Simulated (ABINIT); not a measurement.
# Ti2Sn (P6_3/mmc) in ABINIT: reference runs

Aim: a first look at Ti2Sn with PBE, on the cell as given.

Everything below comes from runs of ABINIT 10.8.3 (patched build). Logs are shortened: lines on timing, memory, paths and dates and some standing lists are left out, and cuts for length are marked. The log counts tension as positive stress, the text compression.

## (1) The structure

The structure is hexagonal, space group P6_3/mmc (No. 194). Conventional cell: a = 4.653 Å, b = 4.653 Å, c = 5.700 Å, α = 90.00°, β = 90.00°, γ = 120.00°. Sn (site symmetry -6m2) is surrounded by 11 Ti at 2.69 to 3.04 Å. Ti (site symmetry -3m) has 8 Ti at 2.85 to 3.04 Å and 6 Sn at 3.04 Å as nearest neighbours. Around Ti (site symmetry -6m2) lie 5 Sn at 2.69 to 2.85 Å and 6 Ti at 3.04 Å.

## (2) Single point, PBE

The input, run.abi:

```
# Pseudopotentials
pp_dirpath "./"
pseudos "Sn.GGA_PBE-JTH.xml, Ti.GGA_PBE-JTH.xml"

# Structure
acell 3*1.0 Angstrom
rprim
     4.6530000000     0.0000000000     0.0000000000
    -2.3265000000     4.0296162038     0.0000000000
     0.0000000000     0.0000000000     5.7000000000
ntypat 2
znucl 50 22
natom 6
typat 1 1 2 2 2 2
xred
     0.6666666667     0.3333333333     0.7500000000
     0.3333333333     0.6666666667     0.2500000000
     0.0000000000     0.0000000000     0.5000000000
     0.0000000000     0.0000000000     0.0000000000
     0.6666666667     0.3333333333     0.2500000000
     0.3333333333     0.6666666667     0.7500000000

# Plane-wave basis
ecut 22.0
pawecutdg 44.0
pawxcdev 0

# k points
kptopt 1
ngkpt 7 7 5
nshiftk 1
shiftk 0.0 0.0 0.0

# Exchange and correlation
ixc 11

# Bands and occupations
nband 46
occopt 3
tsmear 0.00183747

# SCF cycle
nstep 100
tolvrs 1.0e-9

# Output
iomode 3
prtwf 0
prteig 0
prtebands 0
enunit 2
prtden 1
prtvha 1
prtvclmb 1
prtpot 1
```

Potentials or basis: JTH PAW PBE v2.0.

On the command line:

```
abinit run.abi > log 2>&1
```

run.abo:

```text
.Version 10.8.3 of ABINIT
 Symmetries : space group P6_3/m m c (#194); Bravais hP (primitive hexag.)
================================================================================
 Values of the parameters that define the memory need of the present run
     intxc =       0    ionmov =       0      iscf =      17    lmnmax =      18
     lnmax =       6     mgfft =      48  mpssoang =       3    mqgrid =    3217
     natom =       6  nloc_mem =       2    nspden =       1   nspinor =       1
    nsppol =       1      nsym =      24    n1xccc =       1    ntypat =       2
    occopt =       3   xclevel =       2
       mpw =        3569          nfft =       76800          nkpt =          24
 PAW method is used; the additional fine FFT grid is defined by:
   mgfftf=        72    nfftf =    209952
================================================================================
================================================================================

--------------------------------------------------------------------------------
------------- Echo of variables that govern the present computation ------------
--------------------------------------------------------------------------------
 -outvars: echo values of preprocessed input variables --------
            acell      1.8897261259E+00  1.8897261259E+00  1.8897261259E+00 Bohr
              amu      1.18710000E+02  4.78800000E+01
             ecut      2.20000000E+01 Hartree
           enunit           2
              ixc          11
         kptrlatt        7    0    0      0    7    0      0    0    5
          kptrlen      5.38571946E+01
            natom           6
            nband          46
            ngfft          40      40      48
          ngfftdg          54      54      72
             nkpt          24
            nstep         100
             nsym          24
           ntypat           2
           occopt           3
        pawecutdg      4.40000000E+01 Hartree
         pawxcdev           0
        prtebands           0
           prteig           0
           prtpot           1
         prtvclmb           1
           prtvha           1
            prtwf           0
            rprim      4.6530000000E+00  0.0000000000E+00  0.0000000000E+00
                      -2.3265000000E+00  4.0296162038E+00  0.0000000000E+00
                       0.0000000000E+00  0.0000000000E+00  5.7000000000E+00
          spgroup         194
           tolvrs      1.00000000E-09
           tsmear      1.83747000E-03 Hartree
            typat      1  1  2  2  2  2
           useylm           1
           xangst      2.3265000000E+00  1.3432054013E+00  4.2750000000E+00
                      -5.4346827215E-17  2.6864108025E+00  1.4250000000E+00
                       0.0000000000E+00  0.0000000000E+00  2.8500000000E+00
                       0.0000000000E+00  0.0000000000E+00  0.0000000000E+00
                       2.3265000000E+00  1.3432054013E+00  1.4250000000E+00
                      -5.4346827215E-17  2.6864108025E+00  4.2750000000E+00
            xcart      4.3964478319E+00  2.5382903392E+00  8.0785791883E+00
                      -1.0270061925E-16  5.0765806785E+00  2.6928597294E+00
                       0.0000000000E+00  0.0000000000E+00  5.3857194588E+00
                       0.0000000000E+00  0.0000000000E+00  0.0000000000E+00
                       4.3964478319E+00  2.5382903392E+00  2.6928597294E+00
                      -1.0270061925E-16  5.0765806785E+00  8.0785791883E+00
             xred      6.6666666667E-01  3.3333333333E-01  7.5000000000E-01
                       3.3333333333E-01  6.6666666667E-01  2.5000000000E-01
                       0.0000000000E+00  0.0000000000E+00  5.0000000000E-01
                       0.0000000000E+00  0.0000000000E+00  0.0000000000E+00
                       6.6666666667E-01  3.3333333333E-01  2.5000000000E-01
                       3.3333333333E-01  6.6666666667E-01  7.5000000000E-01
            znucl       50.00000   22.00000

================================================================================

 chkinp: Checking input parameters for consistency.

================================================================================
== DATASET  1 ==================================================================

--- !DatasetInfo
iteration_state: {dtset: 1, }
dimensions: {natom: 6, nkpt: 24, mband: 46, nsppol: 1, nspinor: 1, nspden: 1, mpw: 3569, }
cutoff_energies: {ecut:  22.0, pawecutdg:  44.0, }
[... 145 lines left out ...]
    2     -0.00000000000000     2.68641080253333     1.42500000000000
    3      0.00000000000000     0.00000000000000     2.85000000000000
    4      0.00000000000000     0.00000000000000     0.00000000000000
    5      2.32650000000000     1.34320540126667     1.42500000000000
    6     -0.00000000000000     2.68641080253333     4.27500000000000

 cartesian forces (hartree/bohr) at end:
    1      0.00000000000000     0.00000000000000    -0.00000000000000
    2     -0.00000000000000    -0.00000000000000    -0.00000000000000
    3      0.00000000000000     0.00000000000000    -0.00000000000000
    4      0.00000000000000     0.00000000000000    -0.00000000000000
    5      0.00000000000000    -0.00000000000000    -0.00000000000000
    6     -0.00000000000000     0.00000000000000    -0.00000000000000
 frms,max,avg= 8.1590319E-30 1.7863395E-29   0.000E+00  0.000E+00  0.000E+00 h/b

 cartesian forces (eV/Angstrom) at end:
    1      0.00000000000000     0.00000000000000    -0.00000000000000
    2     -0.00000000000000    -0.00000000000000    -0.00000000000000
    3      0.00000000000000     0.00000000000000    -0.00000000000000
    4      0.00000000000000     0.00000000000000    -0.00000000000000
    5      0.00000000000000    -0.00000000000000    -0.00000000000000
    6     -0.00000000000000     0.00000000000000    -0.00000000000000
 frms,max,avg= 4.1955429E-28 9.1857272E-28   0.000E+00  0.000E+00  0.000E+00 e/A
 length scales=  1.889726125908  1.889726125908  1.889726125908 bohr
              =  1.000000000000  1.000000000000  1.000000000000 angstroms
 Fermi (or HOMO) energy (hartree) =   0.32355   Average Vxc (hartree)=  -0.41854
 Eigenvalues (hartree) for nkpt=  24  k points:
 kpt#   1, nband= 46, wtk=  0.00408, kpt=  0.0000  0.0000  0.0000 (reduced coord)
  -1.76674   -1.76629   -1.76123   -1.75971   -0.90098   -0.90008   -0.89652   -0.89652
  -0.89491   -0.89368   -0.89368   -0.88907   -0.88907   -0.88764   -0.88764   -0.87916
  -0.45487   -0.45487   -0.45328   -0.45328   -0.45223   -0.45223   -0.45204   -0.45204
  -0.45153   -0.45153   -0.04674    0.05901    0.16378    0.20373    0.20373    0.25412
   0.25412    0.27246    0.27876    0.27876    0.29144    0.29144    0.35642    0.35642
   0.37038    0.37750    0.39869    0.39906    0.39964    0.40128
      occupation numbers for kpt#   1
   2.00000    2.00000    2.00000    2.00000    2.00000    2.00000    2.00000    2.00000
   2.00000    2.00000    2.00000    2.00000    2.00000    2.00000    2.00000    2.00000
   2.00000    2.00000    2.00000    2.00000    2.00000    2.00000    2.00000    2.00000
   2.00000    2.00000    2.00000    2.00000    2.00000    2.00000    2.00000    2.00000
   2.00000    2.00000    2.00000    2.00000    2.00000    2.00000    0.00000    0.00000
   0.00000    0.00000    0.00000    0.00000    0.00000    0.00000
 prteigrs : prtvol=0 or 1, do not print more k-points.

 Fermi (or HOMO) energy (eV) =   8.80420   Average Vxc (eV)= -11.38901
 Eigenvalues (   eV  ) for nkpt=  24  k points:
 kpt#   1, nband= 46, wtk=  0.00408, kpt=  0.0000  0.0000  0.0000 (reduced coord)
 -48.07551  -48.06332  -47.92562  -47.88409  -24.51678  -24.49235  -24.39554  -24.39554
 -24.35165  -24.31832  -24.31832  -24.19284  -24.19284  -24.15387  -24.15387  -23.92306
 -12.37773  -12.37764  -12.33447  -12.33447  -12.30578  -12.30578  -12.30069  -12.30069
 -12.28675  -12.28675   -1.27175    1.60568    4.45655    5.54374    5.54374    6.91502
   6.91502    7.41404    7.58541    7.58541    7.93049    7.93049    9.69857    9.69857
  10.07844   10.27220   10.84888   10.85900   10.87489   10.91930
 prteigrs : prtvol=0 or 1, do not print more k-points.

--- !EnergyTerms
iteration_state     : {dtset: 1, }
comment             : Components of total free energy in Hartree
kinetic             :  5.48017492919732E+01
hartree             :  8.75360414085738E+01
xc                  : -2.68484580354876E+01
Ewald energy        : -2.81954437535372E+02
psp_core            :  1.61674242772261E+01
local_psp           : -2.54416815823937E+02
PAW spherical_terms :  3.06171307301721E+01
internal            : -3.74097365686851E+02
'-kT*entropy'       : -8.37784186444156E-04
total_energy        : -3.74098203471038E+02
total_energy_eV     : -1.01797307085780E+04
...

--- !EnergyTermsDC
iteration_state     : {dtset: 1, }
comment             : '"Double-counting" decomposition of free energy'
band_energy         : -3.95234066806831E+01
Ewald energy        : -2.81954437535372E+02
psp_core            :  1.61674242772261E+01
xc_dc               : -9.05902838581367E+01
PAW spherical_terms :  2.18033405476975E+01
internal            : -3.74097363249268E+02
'-kT*entropy'       : -8.37784186444156E-04
total_energy_dc     : -3.74098201033454E+02
total_energy_dc_eV  : -1.01797306422480E+04
...

--- !EnergyTermsWithPAWCore
iteration_state     : {dtset: 1, }
comment             : 'Components of total free energy, including PAW core contributions'
Total energy        : -1.57699878893556E+04
Total energy DC     : -1.57699878869180E+04
Total energy (eV)   : -4.29123231551697E+05
Total energy DC (eV): -4.29123231485367E+05
...

 Cartesian components of stress tensor (hartree/bohr^3)
  sigma(1 1)= -2.33894297E-04  sigma(3 2)=  0.00000000E+00
  sigma(2 2)= -2.33894297E-04  sigma(3 1)=  0.00000000E+00
  sigma(3 3)=  1.15072659E-05  sigma(2 1)=  0.00000000E+00

-Cartesian components of stress tensor (GPa)         [Pressure=  4.4748E+00 GPa]
- sigma(1 1)= -6.88140779E+00  sigma(3 2)=  0.00000000E+00
- sigma(2 2)= -6.88140779E+00  sigma(3 1)=  0.00000000E+00
- sigma(3 3)=  3.38555451E-01  sigma(2 1)=  0.00000000E+00

== END DATASET(S) ==============================================================
================================================================================

 -outvars: echo values of variables after computation  --------
            acell      1.8897261259E+00  1.8897261259E+00  1.8897261259E+00 Bohr
           etotal     -3.7409820103E+02
            fcart      1.7863395331E-29  1.0313436103E-29 -0.0000000000E+00
                      -1.2759568094E-29 -7.3667400737E-30 -0.0000000000E+00
                       2.5519136188E-30  1.4733480147E-30 -0.0000000000E+00
                       2.5519136188E-30  1.4733480147E-30 -0.0000000000E+00
                       2.5519136188E-30 -1.6206828162E-29 -0.0000000000E+00
                      -1.2759568094E-29  1.0313436103E-29 -0.0000000000E+00
            rprim      4.6530000000E+00  0.0000000000E+00  0.0000000000E+00
                      -2.3265000000E+00  4.0296162038E+00  0.0000000000E+00
                       0.0000000000E+00  0.0000000000E+00  5.7000000000E+00
           strten     -2.3389429680E-04 -2.3389429670E-04  1.1507265903E-05
                       0.0000000000E+00  0.0000000000E+00  0.0000000000E+00
           xangst      2.3265000000E+00  1.3432054013E+00  4.2750000000E+00
                      -5.4346827215E-17  2.6864108025E+00  1.4250000000E+00
                       0.0000000000E+00  0.0000000000E+00  2.8500000000E+00
                       0.0000000000E+00  0.0000000000E+00  0.0000000000E+00
                       2.3265000000E+00  1.3432054013E+00  1.4250000000E+00
                      -5.4346827215E-17  2.6864108025E+00  4.2750000000E+00
             xred      6.6666666667E-01  3.3333333333E-01  7.5000000000E-01
                       3.3333333333E-01  6.6666666667E-01  2.5000000000E-01
                       0.0000000000E+00  0.0000000000E+00  5.0000000000E-01
                       0.0000000000E+00  0.0000000000E+00  0.0000000000E+00
                       6.6666666667E-01  3.3333333333E-01  2.5000000000E-01
                       3.3333333333E-01  6.6666666667E-01  7.5000000000E-01
 Calculation completed.
```

Run time: 3.6 min. Hardware: 1 thread of Arm Neoverse V2, shared host; peak memory 0.28 GiB.

Results:

| Quantity | Value |
| --- | --- |
| Free energy | -10179.7306 eV |
| Pressure | 4.5 GPa |
| Valence electrons inside the program's atomic spheres | Sn 12.21; Ti 10.15, 10.22 |
